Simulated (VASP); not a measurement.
A run of VASP 6.6.1:

The input INCAR:

```
SYSTEM = Bi2Te2Se
ALGO = Normal ; EDIFF = 1E-6
EDIFFG = -0.01 ; ENCUT = 300
GGA = PE ; IBRION = 2
ISIF = 3 ; ISMEAR = 0
LASPH = .TRUE. ; LCHARG = .FALSE.
LREAL = .FALSE. ; LWAVE = .FALSE.
NELM = 80 ; NSW = 90
PREC = Accurate ; SIGMA = 0.03
```

KPOINTS

```
k-points
0
G
  5 5 4
  0 0 0
```

Contents of POSCAR:

```
Bi2Te2Se
1.0
    2.1609687617      1.2476358963     10.5855712543
   -2.1609687617      1.2476358963     10.5855712543
    0.0000000000     -2.4952717926     10.5855712543
Bi Te Se
2 2 1
Direct
    0.6082787600      0.6082787600      0.6082787600
    0.3917212400      0.3917212400      0.3917212400
    0.2195951300      0.2195951300      0.2195951300
    0.7804048700      0.7804048700      0.7804048700
    0.0000000000      0.0000000000      0.0000000000
```

Potentials or basis: VASP PAW PBE potentials, release 64 (Bi, Te, Se).

Run with:

```console
$ cat potpaw_PBE.64/Bi/POTCAR potpaw_PBE.64/Te/POTCAR potpaw_PBE.64/Se/POTCAR > POTCAR
$ mpirun -np 1 vasp_std > vasp.out
```

Hardware: 1 thread of Intel(R) Xeon(R) Platinum 8559C (Emerald Rapids) (shared host).

Question: Estimate the wall time of this run.

Answer: Run time: 9.4 min on 1 thread of Intel(R) Xeon(R) Platinum 8559C (Emerald Rapids), on a shared host, peak memory 0.64 GiB. Counts: scf iterations 48, k points 33, ion steps 7.
